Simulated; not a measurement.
An 18-atom cell of Mg₃Si₂O₉H₄ (P31m) from a materials database at its r2SCAN+rVV10 geometry, run at 3 levels of theory. No spin polarisation and no zero-point or thermal motion.

The r2SCAN input:
```yaml
crystal:
  lattice:
    - [5.3018672462, 0.0, 0.0]
    - [-2.6509336231, 4.5915517227, 0.0]
    - [0.0, 0.0, 7.2159375735]
  atoms:
    - { symbol: Mg, position: [0.3316218341, 0.0, 0.4593773937] }
    - { symbol: Mg, position: [0.0, 0.3316218341, 0.4593773937] }
    - { symbol: Mg, position: [0.6683781659, 0.6683781659, 0.4593773937] }
    - { symbol: Si, position: [0.3333333333, 0.6666666667, 0.0756781309] }
    - { symbol: Si, position: [0.6666666667, 0.3333333333, 0.0756781309] }
    - { symbol: H, position: [0.0, 0.0, 0.1702660672] }
    - { symbol: H, position: [0.3473379599, 0.3473379599, 0.7264929783] }
    - { symbol: H, position: [0.0, 0.6526620401, 0.7264929783] }
    - { symbol: H, position: [0.6526620401, 0.0, 0.7264929783] }
    - { symbol: O, position: [0.0, 0.0, 0.3031480727] }
    - { symbol: O, position: [0.3333333333, 0.6666666667, 0.2964614329] }
    - { symbol: O, position: [0.6666666667, 0.3333333333, 0.2964614329] }
    - { symbol: O, position: [0.5075844777, 0.0, 0.9918707966] }
    - { symbol: O, position: [0.0, 0.5075844777, 0.9918707966] }
    - { symbol: O, position: [0.4924155223, 0.4924155223, 0.9918707966] }
    - { symbol: O, position: [0.6655691727, 0.0, 0.5936614088] }
    - { symbol: O, position: [0.0, 0.6655691727, 0.5936614088] }
    - { symbol: O, position: [0.3344308273, 0.3344308273, 0.5936614088] }
kpoints:
  mp_grid: { grid: [6, 6, 4] }
  band_path:
    path:
      - [0.0, 0.0, 0.0]
      - [0.5, 0.0, 0.0]
      - [0.3333333333, 0.3333333333, 0.0]
      - [0.0, 0.0, 0.5]
      - [0.5, 0.0, 0.5]
      - [0.3333333333, 0.3333333333, 0.5]
      - [0.0, 0.0, 0.479167]
    npoints: 1
hamiltonian:
  xc: r2scan
scf:
  occupations: { method: fixed }
  n_extra_bands: 8
output:
  forces: true
  stress: true
  eigenvalues: true
```

Main results, then, where recorded, the levels near the gap in eV from the Fermi energy (columns number the bands from 0), one row a point of the path (Γ, M, K, A, L, H, Γ–A (0.96)):
```
Crystal: 18 atoms, lattice volume = 175.663 Å³
Symmetry: 6 space group operations
Space group: P31m (ITA 157)
```
```
Basis set: ecut = 500 eV, 4491 PW (Γ)
Bands: 56, of which v1, the nominal top of the filled ones, is band 48 counted from 1 (47 counted from 0)
k-points: 24 of 144 (time reversal used)
Free energy (F): -12258.658216 eV
Fermi energy:    3.459352 eV
--- Forces (eV/Å), atoms counted from 1 ---
  atom   1  Mg    -0.00184      0.00000      0.00528
  atom   2  Mg      0.00092    -0.00159      0.00528
  atom   3  Mg      0.00092      0.00159      0.00528
  atom   4  Si      0.00000      0.00000      0.00185
  atom   5  Si      0.00000      0.00000      0.00185
  atom   6  H       0.00000      0.00000      0.07337
  atom   7  H     -0.00141    -0.00245    -0.06184
  atom   8  H     -0.00141      0.00245    -0.06184
  atom   9  H       0.00282      0.00000    -0.06184
  atom  10  O       0.00000      0.00000    -0.05212
  atom  11  O       0.00000      0.00000    -0.03771
  atom  12  O       0.00000      0.00000    -0.03771
  atom  13  O     -0.00006      0.00000      0.02254
  atom  14  O       0.00003    -0.00005      0.02254
  atom  15  O       0.00003      0.00005      0.02254
  atom  16  O     -0.00277      0.00000      0.05092
  atom  17  O       0.00139    -0.00240      0.05092
  atom  18  O       0.00139      0.00240      0.05092
--- Stress (GPa, compression-positive) ---
        0.848526       0.000000       0.000000
        0.000000       0.848526       0.000000
        0.000000       0.000000       0.614353
  P = ⅓ Tr σ = 0.7705 GPa (7.705 kbar)
```
```tsv
band_45	band_46	band_47	band_48	band_49	band_50
-0.727	-0.002	-0.002	5.094	8.010	8.729
-0.471	-0.423	-0.374	7.257	7.634	8.987
-0.382	-0.306	-0.306	7.529	8.383	8.383
-0.732	0.000	0.000	5.737	7.457	8.064
-0.469	-0.416	-0.407	7.393	7.709	8.702
-0.372	-0.313	-0.313	7.589	8.350	8.350
-0.732	0.000	0.000	5.734	7.461	8.065
```

With r2SCAN the valence top lies at A and the conduction bottom at Γ, 5.09 eV higher; the smallest vertical gap, at Γ, is 5.10 eV. Least and direct gap differ so little that the kind isn't settled.

HSE06. Against the first input these blocks differ (the band path and keys that only write files left aside):
```yaml
kpoints:
  mp_grid: { grid: [6, 6, 2] }
hamiltonian:
  xc: hse06
```

```
Basis set: ecut = 420 eV, 3439 PW (Γ)
Bands: 56, of which v1, the nominal top of the filled ones, is band 48 counted from 1 (47 counted from 0)
k-points: 14 of 72 (time reversal used)
Exchange kernel: α = 0.2500, screened, ω = 0.2079 Å⁻¹, Wigner–Seitz truncation, v(0) = 1038.5277 eV·Å³, q-mesh 6×6×2
hybrid outer 1: dexx = +2.742e-2 eV, tail = 1.38e-4 eV
hybrid outer 2: dexx = +8.707e-7 eV, tail = 4.65e-8 eV, Δε = 2.76e-3 eV, ΔF = 7.79e-3 eV/Å
hybrid outer 3: dexx = +7.178e-10 eV, tail = 2.44e-9 eV, Δε = 4.97e-5 eV, ΔF = 9.77e-5 eV/Å
Free energy (F): -12232.504921 eV
Fermi energy:    2.569418 eV
--- Forces (eV/Å), atoms counted from 1 ---
  atom   1  Mg    -0.01794      0.00000      0.02183
  atom   2  Mg      0.00897    -0.01554      0.02183
  atom   3  Mg      0.00897      0.01554      0.02183
  atom   4  Si      0.00000      0.00000      0.07784
  atom   5  Si      0.00000      0.00000      0.07784
  atom   6  H       0.00000      0.00000      0.26740
  atom   7  H     -0.00316    -0.00547    -0.20989
  atom   8  H     -0.00316      0.00547    -0.20989
  atom   9  H       0.00631      0.00000    -0.20989
  atom  10  O       0.00000      0.00000    -0.18277
  atom  11  O       0.00000      0.00000    -0.16488
  atom  12  O       0.00000      0.00000    -0.16488
  atom  13  O       0.01139      0.00000      0.06250
  atom  14  O     -0.00569      0.00986      0.06250
  atom  15  O     -0.00569    -0.00986      0.06250
  atom  16  O     -0.01660      0.00000      0.15533
  atom  17  O       0.00830    -0.01437      0.15533
  atom  18  O       0.00830      0.01437      0.15533
--- Stress (GPa, compression-positive) ---
        1.118783       0.000000       0.000000
        0.000000       1.118783       0.000000
        0.000000       0.000000       0.317008
  P = ⅓ Tr σ = 0.8515 GPa (8.515 kbar)
```
```tsv
band_45	band_46	band_47	band_48	band_49	band_50
-0.717	-0.003	-0.003	6.280	9.152	9.919
-0.498	-0.445	-0.386	8.527	8.828	10.189
-0.406	-0.318	-0.318	8.813	9.599	9.599
-0.722	0.000	0.000	6.939	8.634	9.220
-0.496	-0.438	-0.422	8.669	8.901	9.933
-0.395	-0.326	-0.326	8.869	9.557	9.557
-0.722	0.000	0.000	6.935	8.639	9.221
```

HSE06 gives an indirect gap of 6.280 eV, from Γ–A (0.96 of the way from Γ) to Γ; the least direct gap is 6.283 eV at Γ. Least and direct gap differ so little that the kind isn't settled. With the atoms held, the mean pressure is +0.9 GPa (compression positive). The stress of a hybrid is loosely converged here.

Question: In the first input these blocks are replaced (the band path and keys that only write files left aside):
```yaml
kpoints:
  mp_grid: { grid: [6, 6, 2] }
hamiltonian:
  xc: pbe0
```
What comes out?

Answer:
```
Basis set: ecut = 420 eV, 3439 PW (Γ)
Bands: 56, of which v1, the nominal top of the filled ones, is band 48 counted from 1 (47 counted from 0)
k-points: 14 of 72 (time reversal used)
Exchange kernel: α = 0.2500, full range, Wigner–Seitz truncation, v(0) = 17739.3646 eV·Å³, q-mesh 6×6×2
hybrid outer 1: dexx = +3.434e-2 eV, tail = 1.91e-4 eV
hybrid outer 2: dexx = +1.753e-6 eV, tail = 6.89e-8 eV, Δε = 3.35e-3 eV, ΔF = 8.35e-3 eV/Å
hybrid outer 3: dexx = +7.389e-10 eV, tail = 6.44e-10 eV, Δε = 3.62e-5 eV, ΔF = 1.41e-4 eV/Å
Free energy (F): -12234.156954 eV
Fermi energy:    2.164874 eV
--- Forces (eV/Å), atoms counted from 1 ---
  atom   1  Mg    -0.01684      0.00000      0.02122
  atom   2  Mg      0.00842    -0.01459      0.02122
  atom   3  Mg      0.00842      0.01459      0.02122
  atom   4  Si      0.00000      0.00000      0.07822
  atom   5  Si      0.00000      0.00000      0.07822
  atom   6  H       0.00000      0.00000      0.26294
  atom   7  H     -0.00289    -0.00501    -0.20697
  atom   8  H     -0.00289      0.00501    -0.20697
  atom   9  H       0.00578      0.00000    -0.20697
  atom  10  O       0.00000      0.00000    -0.18857
  atom  11  O       0.00000      0.00000    -0.17690
  atom  12  O       0.00000      0.00000    -0.17690
  atom  13  O       0.01088      0.00000      0.06816
  atom  14  O     -0.00544      0.00943      0.06816
  atom  15  O     -0.00544    -0.00943      0.06816
  atom  16  O     -0.01680      0.00000      0.15859
  atom  17  O       0.00840    -0.01455      0.15859
  atom  18  O       0.00840      0.01455      0.15859
--- Stress (GPa, compression-positive) ---
        1.050813       0.000000       0.000000
        0.000000       1.050813       0.000000
        0.000000       0.000000       0.253043
  P = ⅓ Tr σ = 0.7849 GPa (7.849 kbar)
```
```tsv
band_45	band_46	band_47	band_48	band_49	band_50
-0.721	-0.002	-0.002	7.034	9.929	10.688
-0.503	-0.451	-0.390	9.300	9.602	10.960
-0.410	-0.322	-0.322	9.588	10.374	10.374
-0.726	0.000	0.000	7.702	9.397	9.999
-0.501	-0.444	-0.427	9.443	9.675	10.705
-0.399	-0.331	-0.331	9.643	10.331	10.331
-0.726	0.000	0.000	7.698	9.402	9.999
```
The PBE0 gap is indirect, 7.03 eV (A to Γ), below the direct gap of 7.04 eV at Γ. Least and direct gap differ so little that the kind isn't settled. The mean pressure at these positions is +0.8 GPa, compression counted positive. The stress of a hybrid is loosely converged here.

The hybrids run on coarser meshes, which limits their stresses and small splittings of levels.

Totals of different functionals can't be compared.

The meshes of the hybrids are coarse, so their gaps aren't converged to the digits shown.

Timing: 6 timed runs behind this (inputs of 18 atoms) took 7.5 to 84 s of wall time each (median 19 s), on one NVIDIA H100 GPU, with 2 threads of AMD EPYC 7R13 (Zen 3). Of these: PBE band structure, 7.5 s; r2SCAN single point, 8.6 s; r2SCAN+rVV10 relaxation, 21 s; HSE06 single point, 80 s; PBE0 single point, 84 s. The times give a sense of scale, and aren't a controlled comparison. The hosts were shared with other jobs. The program was a development build.
